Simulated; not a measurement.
## ZrO2 with Cr replacing Zr, one structure, two calculations

Cell: a supercell of ZrO2 (fluorite type, Fm-3m) built from a COD entry, with the ions relaxed around the defect (PBE).

Space group Immm (No. 71); a = 7.1701, b = 7.1701, c = 10.1400 Å.

```csv
site,Wyckoff,site symmetry,x,y,z
Cr,2a,mmm,0.0000,0.0000,0.0000
Zr2,2b,mmm,0.5000,0.0000,0.0000
Zr3,8k,-1,0.2499,0.7500,0.2500
Zr7,2d,mmm,0.5000,0.0000,0.5000
Zr8,2c,mmm,0.9999,0.0000,0.5000
O9,8m,.m.,0.2381,0.0000,0.1221
O11,8l,m..,0.4999,0.7615,0.3718
O12,8l,m..,0.9999,0.7448,0.3760
O15,8m,.m.,0.7571,0.0000,0.6251
```

One atom of each set is listed; the run and its k-mesh use a cell of 24 atoms with edges of 7.17, 7.17, 7.17 Å.

First run. Method: Kohn–Sham DFT, PBE, plane waves and PAW, scalar-relativistic, collinear spin, 420 eV cutoff, Γ-centred 3×3×3 k-points, Fermi–Dirac smearing 0.01 eV, cell charge -1. Start moments as typed (μB): 3 on each Cr, none on the rest.

```tsv
site	V_zz (10²¹ V/m²)	η	m (μB)
Cr	-6.06	0.48	2.55
Zr2	-4.64	0.26	0.00
Zr3	-3.24	0.24	0.01
Zr7	7.71	0.57	0.00
Zr8	4.69	0.77	0.00
O9	3.13	0.02	-0.02
O11	1.11	0.30	0.01
O12	-0.53	0.97	0.00
O15	0.34	0.96	0.00
```

Second run. The same atoms and settings, except that a Hubbard term is added (U = 3.5 eV on Cr d).

**Question.** What does the second run give?

**Answer.** 

| site | V_zz | η | change of V_zz | m (μB) |
| --- | --- | --- | --- | --- |
| Cr | -6.36 | 0.48 | -0.30 | 2.67 |
| Zr2 | -4.56 | 0.23 | +0.08 | 0.00 |
| Zr3 | -3.30 | 0.23 | -0.06 | 0.01 |
| Zr7 | 7.80 | 0.56 | +0.09 | 0.00 |
| Zr8 | 4.68 | 0.78 | -0.01 | 0.00 |
| O9 | 3.04 | 0.02 | -0.09 | -0.04 |
| O11 | 0.80 | 0.46 | -0.31 | 0.00 |
| O12 | -0.53 | 0.96 | 0.00 | 0.00 |
| O15 | -0.34 | 1.00 | – | 0.00 |

The largest change of V_zz along a kept axis is on O11, from 1.11 to 0.80. In per cent, |V_zz| changes by +5 on Cr, -2 to +2 on Zr, -28 to 0 on O (all sites that start above 0.5). Where |V_zz| stays above 0.1 and the axes keep their order, η moves most on O11, from 0.30 to 0.46. On O15 the largest principal value lies along another axis in the second run, so the two V_zz can't be compared directly. The absolute magnetisation of the cell goes from 3.3 to 3.5 μB.

The defect repeats with the cell of 24 atoms, so it feels its images: sites between two images don't show the values beside a lone defect, and zeros or small values of η there can come from the images' arrangement. This high-symmetry form of ZrO2 is unstable when cold, to shifts of the oxygen columns, towards the tetragonal form. The symmetry of the cell holds that distortion back, wholly or in part, and it would change the field gradients, the more the larger the distortion. A uniform background compensates the cell's charge.
For the first run: The centre was started off its lattice site, so that it could distort. Without spin–orbit coupling (the program notes it for Zr) the gradients can shift by some per cent, and by up to a factor of two, as the program warns. With a gap of 0.2 eV on this mesh, small gradients can still move by 0.1 × 10²¹ V/m² or more as the k-mesh gets denser.
For the second run: Without spin–orbit coupling (the program notes it for Zr) the gradients can shift by some per cent, and by up to a factor of two, as the program warns.

Timing: of two timed runs behind this (inputs of 24 atoms), the shorter took 92 s of wall time and the longer 2 min, on 4 threads of Arm Neoverse V2. Launch command: `dft run input.yaml --threads 4 --pin off --max-ram 8192MiB --backend cpu --events-out ev --progress --plain --runs-dir out`. The hosts were shared, so the times are rough. The program was a development build.
